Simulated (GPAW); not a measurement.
# GaP (P6_3mc) in GPAW: settings compared

Aim: see how the results for GaP move with the level of theory and the settings. Levels: r2SCAN50, r2SCAN-EpsX. Tasks: hybrid scf.

All numbers are computed with GPAW 26.7.0; they aren't measurements. Logs are shortened: lines on timing, memory, paths and dates and some standing lists are left out, and cuts for length are marked. The log counts tension as positive stress, the text compression.

## 1. The undisturbed crystal

Symmetry: P6_3mc, No. 186, hexagonal system. Conventional cell: a = 3.842 Å, b = 3.842 Å, c = 6.333 Å, α = 90.00°, β = 90.00°, γ = 120.00°. Around Ga (site symmetry 3m) lie 4 P at 2.36 to 2.37 Å. P (site symmetry 3m) has 4 Ga at 2.36 to 2.37 Å as nearest neighbours.

Measurements of this composition are mostly on another form, of space group No. 216.

## 2. Hybrid scf, r2SCAN50 (volume scaled by 1.04)

The input, run.py:

```python
import numpy as np
from ase import Atoms
from ase.dft.bandgap import bandgap
from ase.io import write
from gpaw import GPAW, PW
from gpaw.xc import parametrizedxc

class ScaledMGGA(parametrizedxc.ParametrizedKernel):
    """Weighted sum of Libxc meta-GGA parts, named like '0.75_MGGA_X_..+1.0_MGGA_C_..'."""
    def __init__(self, name):
        super().__init__(name)
        self.type = 'MGGA'

    def calculate(self, e_g, n_sg, dedn_sg, sigma_xg, dedsigma_xg, tau_sg, dedtau_sg):
        e_g[:] = dedsigma_xg[:] = dedtau_sg[:] = 0.0
        for kernel, c in zip(self.kernels, self.coefs):
            e, v, s, t = [np.zeros_like(x) for x in [e_g, dedn_sg, dedsigma_xg, dedtau_sg]]
            kernel.calculate(e, n_sg, v, sigma_xg, s, tau_sg, t)
            e_g += c * e
            dedn_sg += c * v
            dedsigma_xg += c * s
            dedtau_sg += c * t

parametrizedxc.ParametrizedKernel = ScaledMGGA

atoms = Atoms(['Ga', 'Ga', 'P', 'P'],
              cell=[[3.8922736148, 0.0, 0.0],
                    [-1.9461368074, 3.3708078289, 0.0],
                    [0.0, 0.0, 6.4162703492]],
              scaled_positions=[[0.3333333333, 0.6666666667, 0.00005449],
                                [0.6666666667, 0.3333333333, 0.50005449],
                                [0.3333333333, 0.6666666667, 0.37394551],
                                [0.6666666667, 0.3333333333, 0.87394551]],
              pbc=True)

calc = GPAW(mode=PW(350),
            xc={'name': '0.500_MGGA_X_R2SCAN+1.0_MGGA_C_R2SCAN', 'fraction': 0.5, 'omega': 0.0, 'backend': 'pw'},
            kpts={'size': (2, 2, 1), 'gamma': True},
            occupations={'name': 'fermi-dirac', 'width': 0.05},
            nbands=18,
            convergence={'density': 0.0001},
            maxiter=75,
            txt='gpaw.txt')
atoms.calc = calc
energy = atoms.get_potential_energy()
calc.write('gs.gpw')
write('result.traj', atoms)
print(f'Energy: {energy:.6f} eV')
print('Fermi level:', round(calc.get_fermi_level(), 4), 'eV')
print(f'Gap: {bandgap(calc)[0]:.4f} eV, direct: {bandgap(calc, direct=True)[0]:.4f} eV')
```

Potentials or basis: GPAW PAW data sets (gpaw-data 1.2.1), pw.

The run is started by

```bash
OMP_NUM_THREADS=1 python run.py
```

gpaw.txt:

```text
__  _  _
 | _ |_)|_||  |
 |__||  | ||/\| - 26.7.0

Input parameters:
  mode=PW(ecut=350.0),
  convergence={'density': 0.0001},
  kpts=MonkhorstPack(size=(2, 2, 1), gamma=True),
  maxiter=75,
  nbands=18,
  occupations=Occupations(name='fermi-dirac', width=0.05),
  xc=XC(name='0.500_MGGA_X_R2SCAN+1.0_MGGA_C_R2SCAN', fraction=0.5, omega=0.0, backend='pw')

Diagonalizing LCAO Hamiltonian
Converting LCAO to pw mode

            P

            Ga
        P

        Ga

Atoms  # Å, Bohr magnetons
|   | symbol |         x |        y |        z |    initial magnetic moments |
|---|--------|-----------|----------|----------|-----------------------------|
| 0 |     Ga | -0.000000 | 2.247205 | 0.000350 | ( 0.0000,  0.0000,  0.0000) |
| 1 |     Ga |  1.946137 | 1.123603 | 3.208485 | ( 0.0000,  0.0000,  0.0000) |
| 2 |      P | -0.000000 | 2.247205 | 2.399335 | ( 0.0000,  0.0000,  0.0000) |
| 3 |      P |  1.946137 | 1.123603 | 5.607471 | ( 0.0000,  0.0000,  0.0000) |

Unit cell  # Å
| periodic |         x |        y |        z |  lengths |     angles |
|----------|-----------|----------|----------|----------|------------|
|      yes |  3.892274 | 0.000000 | 0.000000 | 3.892274 |  90.000000 |
|      yes | -1.946137 | 3.370808 | 0.000000 | 3.892274 |  90.000000 |
|      yes |  0.000000 | 0.000000 | 6.416270 | 6.416270 | 120.000000 |

Number of symmetries: 6
Symmetry operations  # r_c * U_cc + t_c -> r_c
|   | kind |            matrix            |
|---|------|------------------------------|
| 0 |  σ   |  1, 1, 0,  0,-1, 0,  0, 0, 1 |
| 1 |  E   |  1, 0, 0,  0, 1, 0,  0, 0, 1 |
| 2 |  C3  |  0, 1, 0, -1,-1, 0,  0, 0, 1 |
| 3 |  σ   |  0,-1, 0, -1, 0, 0,  0, 0, 1 |
| 4 |  σ   | -1, 0, 0,  1, 1, 0,  0, 0, 1 |
| 5 |  C3  | -1,-1, 0,  1, 0, 0,  0, 0, 1 |

BZ-sampling:
  Number of BZ points: 4
  Number of IBZ points: 2

  Monkhorst-Pack size: [2, 2, 1]
  Monkhorst-Pack shift: [0.25, 0.25, 0.0]

K-points  # in reciprocal-cell coordinates
|   |                                coordinates |     weight |
|---|--------------------------------------------|------------|
| 0 | (  0.00000000,   0.00000000,   0.00000000) | 0.25000000 |
| 1 | (  0.50000000,   0.50000000,   0.00000000) | 0.75000000 |

Plane wave coefficients: 1249
Cutoff: 350.0 eV

Spin-components: 1 (collinear spins)
Bands:           18
Projectors:      20
Spin-degeneracy: 2
Datatype:        complex128

Density:
  Valence electrons: 16.0
  Components: 1
  Grid points: [18 18 28]
  Charge: 0.0  # |e|

Potential:
  Grid points: [18 18 28]

species:
  Ga:
    name:    Gallium
    Z:       31.0
    valence: 3
    core:    28
    charge:  0.0  # [|e|]
    compensation charges:
      type: gauss
      rc: 0.37  # [Å]
      lmax: 2
    cutoffs:
      filter: 2.06  # [Å]
      core: 4.17  # [Å]
    projectors
    | kind |    occ | energy [eV] | rcut [Å] |
    |------|--------|-------------|----------|
    |   4s |  2.000 |      -8.945 |    1.164 |
    |   4p |  1.000 |      -2.580 |    1.164 |
    |    s |        |      18.266 |    1.164 |
    |    p |        |      24.631 |    1.164 |
    |    d |        |       0.000 |    1.164 |

    Using partial waves for Ga as LCAO basis

  P:
    name:    Phosphorus
    Z:       15.0
    valence: 5
    core:    10
    charge:  0.0  # [|e|]
    compensation charges:
      type: gauss
      rc: 0.30  # [Å]
      lmax: 2
    cutoffs:
      filter: 1.69  # [Å]
      core: 1.81  # [Å]
    projectors
    | kind |    occ | energy [eV] | rcut [Å] |
    |------|--------|-------------|----------|
    |   3s |  2.000 |     -13.968 |    0.953 |
    |   3p |  3.000 |      -5.506 |    0.953 |
    |    s |        |      13.244 |    0.953 |
    |    p |        |      21.705 |    0.953 |
    |    d |        |       0.000 |    0.953 |

    Using partial waves for P as LCAO basis

Reference energy: -124375.170375  # eV

eigensolver:
  PPCG
  Converge bands: occupied
  niter=2

density mixing:
  MSR1-Mixer
  Pratt-step length: 0.05
  Maximum mixing coefficient: 0.75
  Old densities: 10
  SVD Regularization: 0.005
  Good broyden scale: 1.0
  Trust region scale: 1.0
  Backstep threshold: 4.0
  History deletion threshold: 6.0
  Fourier metric: weight=20.0, sigma=0.015

occupation numbers:
  Fermi-Dirac:
    width: 0.0500  # eV

poisson solver:
  ecut: 2800.0  # eV

xc functional:
  name: 0.500_MGGA_X_R2SCAN+1.0_MGGA_C_R2SCAN with 2 nearest neighbor stencil

convergence criteria:
- Maximum integral of absolute [dens]ity change: 0.0001 electrons / valence electron
- Maximum [total energy] change in last 3 cyles: 0.0005 eV / valence electron
- Maximum integral of absolute [eigenst]ate change: 4e-08 eV^2 / valence electron
maximum number of iterations: 75

IBZ(<points: 2, symmetries: 6>)
Occupied bands: 8
SCF iterations
|iter     | |      energy | eigst |  dens |
|---------|-|-------------|-------|-------|
|iter:   1| |-2659.996124 | +0.21 |       |
|iter:   2| |  -33.500602 | -0.16 | -0.58 |
|iter:   3| |  -33.419273 | -1.35 | -0.68 |
|iter:   4| |  -33.205617 | -1.86 | -0.87 |
|iter:   5| |  -33.245428 | -2.26 | -1.22 |
|iter:   6| |  -33.227110 | -2.64 | -1.56 |
|iter:   7| |  -33.229454 | -3.80 | -2.11 |
|iter:   8| |  -33.236849 | -3.46 | -2.25 |
|iter:   9| |  -33.228481 | -4.08 | -1.86 |
|iter:  10| |  -33.228717 | -4.42 | -2.39 |
|iter:  11| |  -33.228731c| -5.58 | -2.50 |
|iter:  12| |  -33.228655c| -5.02 | -2.65 |
|iter:  13| |  -33.228533c| -5.61 | -2.75 |
|iter:  14| |  -33.228533c| -5.88 | -3.22 |
|iter:  15| |  -33.228542c| -6.59 | -4.12c|
|iter:  16| |  -33.228544c| -7.77c| -3.76 |
|iter:  17| |  -33.228542c| -7.01 | -3.78 |
|iter:  18| |  -33.228543c| -7.61c| -4.45c|

Converged in 18 steps
Energy contributions relative to reference atoms: (reference = -124375.170375)

Energy contributions:
  Kinetic:          13.728371
  Coulomb:          -7.343751
  Zero:             -0.317506
  External:          0.000000
  Xc:             2599.677545
  Entropy:          -0.000000
  Spinorbit:         0.000000
  Hybrid_Xc_Cc:     -2559.680769
  Hybrid_Xc_Vc:       -19.179170
  Hybrid_Xc_Vv:       -60.113262
  ----------------------------
  Free energy:     -33.228543
  Extrapolated:    -33.228543

dipole moment: (-0.000027, -0.000047, -12.710050)  # |e|*Ang

Fermi level: 5.036
Eigenvalues  # (at kpt = [0.000, 0.000, 0.000])
| band index |      eig [eV] | occ [0-2] |
|------------|---------------|-----------|
|          0 |       -12.001 |     2.000 |
|          1 |        -9.648 |     2.000 |
|          2 |        -4.791 |     2.000 |
|          3 |         1.341 |     2.000 |
|          4 |         1.341 |     2.000 |
|          5 |         2.733 |     2.000 |
[... 8 lines left out ...]
|         14 |        12.103 |     0.000 |
|         15 |        14.360 |     0.000 |
|        ... |               |           |
|         17 |        14.801 |     0.000 |

Gap: 4.720 eV
Transition (v -> c):
  (s=0, k=0, n=7, [0.00, 0.00, 0.00]) -> (s=0, k=0, n=8, [0.00, 0.00, 0.00])
No difference between direct/indirect transitions
# Writing to gs.gpw (mode='')
```

Wall time 66 s (1 thread of Arm Neoverse V1, shared host); peak memory 0.2 GiB.

These settings aren't checked as converged: the numbers below hold their error.

Results:

```yaml
Free_energy: -33.2285 eV
Band_gap_on_the_k_mesh: 4.72 eV, direct
```

Caveat: the k mesh is coarse (spacing up to 0.98 Å⁻¹), so the values aren't converged, least of all with exact exchange; exact exchange converges slowly with the k mesh, and this mesh is small; the scaled meta-GGA exchange is a class typed in the script; an odd mesh through Γ misses points on the zone boundary, where band edges often lie.

## 3. Hybrid scf, r2SCAN-EpsX (volume scaled by 1.04)

run.py: that of step 2 with these lines changed.

```diff
@@ -38,9 +38,9 @@
 
-calc = GPAW(mode=PW(350),
-            xc={'name': '0.500_MGGA_X_R2SCAN+1.0_MGGA_C_R2SCAN', 'fraction': 0.5, 'omega': 0.0, 'backend': 'pw'},
-            kpts={'size': (2, 2, 1), 'gamma': True},
-            occupations={'name': 'fermi-dirac', 'width': 0.05},
+calc = GPAW(mode=PW(500),
+            xc={'name': '0.893_MGGA_X_R2SCAN+1.0_MGGA_C_R2SCAN', 'fraction': 0.107, 'omega': 0.0, 'backend': 'pw'},
+            kpts={'size': (4, 4, 2), 'gamma': True},
+            occupations={'name': 'fermi-dirac', 'width': 0.001},
             nbands=18,
             convergence={'density': 0.0001},
-            maxiter=75,
+            maxiter=40,
             txt='gpaw.txt')
```

Potentials or basis: GPAW PAW data sets (gpaw-data 1.2.1), pw.

The run is started by

```bash
OMP_NUM_THREADS=1 python run.py
```

gpaw.txt:

```text
__  _  _
 | _ |_)|_||  |
 |__||  | ||/\| - 26.7.0

Input parameters:
  mode=PW(ecut=500.0),
  convergence={'density': 0.0001},
  kpts=MonkhorstPack(size=(4, 4, 2), gamma=True),
  maxiter=40,
  nbands=18,
  occupations=Occupations(name='fermi-dirac', width=0.001),
  xc=XC(name='0.893_MGGA_X_R2SCAN+1.0_MGGA_C_R2SCAN', fraction=0.107, omega=0.0, backend='pw')

Diagonalizing LCAO Hamiltonian
Converting LCAO to pw mode

            P

            Ga
        P

        Ga

Atoms  # Å, Bohr magnetons
|   | symbol |         x |        y |        z |    initial magnetic moments |
|---|--------|-----------|----------|----------|-----------------------------|
| 0 |     Ga | -0.000000 | 2.247205 | 0.000350 | ( 0.0000,  0.0000,  0.0000) |
| 1 |     Ga |  1.946137 | 1.123603 | 3.208485 | ( 0.0000,  0.0000,  0.0000) |
| 2 |      P | -0.000000 | 2.247205 | 2.399335 | ( 0.0000,  0.0000,  0.0000) |
| 3 |      P |  1.946137 | 1.123603 | 5.607471 | ( 0.0000,  0.0000,  0.0000) |

Unit cell  # Å
| periodic |         x |        y |        z |  lengths |     angles |
|----------|-----------|----------|----------|----------|------------|
|      yes |  3.892274 | 0.000000 | 0.000000 | 3.892274 |  90.000000 |
|      yes | -1.946137 | 3.370808 | 0.000000 | 3.892274 |  90.000000 |
|      yes |  0.000000 | 0.000000 | 6.416270 | 6.416270 | 120.000000 |

Number of symmetries: 6
Symmetry operations  # r_c * U_cc + t_c -> r_c
|   | kind |            matrix            |
[... 106 lines left out ...]
  SVD Regularization: 0.005
  Good broyden scale: 1.0
  Trust region scale: 1.0
  Backstep threshold: 4.0
  History deletion threshold: 6.0
  Fourier metric: weight=20.0, sigma=0.015

occupation numbers:
  Fermi-Dirac:
    width: 0.0010  # eV

poisson solver:
  ecut: 4000.0  # eV

xc functional:
  name: 0.893_MGGA_X_R2SCAN+1.0_MGGA_C_R2SCAN with 2 nearest neighbor stencil

convergence criteria:
- Maximum integral of absolute [dens]ity change: 0.0001 electrons / valence electron
- Maximum [total energy] change in last 3 cyles: 0.0005 eV / valence electron
- Maximum integral of absolute [eigenst]ate change: 4e-08 eV^2 / valence electron
maximum number of iterations: 40

IBZ(<points: 8, symmetries: 6>)
Occupied bands: 8
SCF iterations
|iter     | |      energy | eigst |  dens |
|---------|-|-------------|-------|-------|
|iter:   1| | -583.252466 | -0.26 |       |
|iter:   2| |  -38.786278 | -1.10 | -0.76 |
|iter:   3| |  -38.809816 | -2.42 | -0.84 |
|iter:   4| |  -38.759959 | -2.43 | -1.02 |
|iter:   5| |  -38.738001 | -2.78 | -1.37 |
|iter:   6| |  -38.735818 | -3.79 | -1.82 |
|iter:   7| |  -38.734034c| -4.34 | -2.02 |
|iter:   8| |  -38.732806c| -4.28 | -2.22 |
|iter:   9| |  -38.732772c| -4.88 | -2.68 |
|iter:  10| |  -38.732786c| -6.70 | -3.66 |
|iter:  11| |  -38.732786c| -7.67c| -4.14c|

Converged in 11 steps
Energy contributions relative to reference atoms: (reference = -124375.170375)

Energy contributions:
  Kinetic:          25.560680
  Coulomb:         -21.333511
  Zero:             -0.129098
  External:          0.000000
  Xc:              521.753838
  Entropy:          -0.000000
  Spinorbit:         0.000000
  Hybrid_Xc_Cc:      -547.771684
  Hybrid_Xc_Vc:        -4.116011
  Hybrid_Xc_Vv:       -12.697001
  ----------------------------
  Free energy:     -38.732786
  Extrapolated:    -38.732786

dipole moment: (-0.000014, -0.000054, -12.894550)  # |e|*Ang

Fermi level: 4.544
Eigenvalues  # (at kpt = [0.000, 0.000, 0.000])
| band index |      eig [eV] | occ [0-2] |
|------------|---------------|-----------|
|          0 |        -9.149 |     2.000 |
|          1 |        -7.199 |     2.000 |
|          2 |        -2.821 |     2.000 |
|          3 |         2.878 |     2.000 |
|          4 |         2.878 |     2.000 |
|          5 |         3.991 |     2.000 |
[... 8 lines left out ...]
|         14 |        10.680 |     0.000 |
|         15 |        13.106 |     0.000 |
|        ... |               |           |
|         17 |        13.598 |     0.000 |

Gap: 2.213 eV
Transition (v -> c):
  (s=0, k=0, n=7, [0.00, 0.00, 0.00]) -> (s=0, k=0, n=8, [0.00, 0.00, 0.00])
No difference between direct/indirect transitions
# Writing to gs.gpw (mode='')
```

stdout:

```text
Energy: -38.732786 eV
Fermi level: 4.5439 eV
Gap: 2.2125 eV, direct: 2.2125 eV
```

Run time: 32 min. Hardware: 1 thread of Arm Neoverse V1, shared host; peak memory 0.34 GiB.

Results:

```
Free energy            : -38.7328 eV
Band gap on the k mesh : 2.21 eV, direct
```

Caveat: the k mesh is coarse (spacing up to 0.49 Å⁻¹), so the values aren't converged, least of all with exact exchange; exact exchange converges slowly with the k mesh, and this mesh is small; the scaled meta-GGA exchange is a class typed in the script.
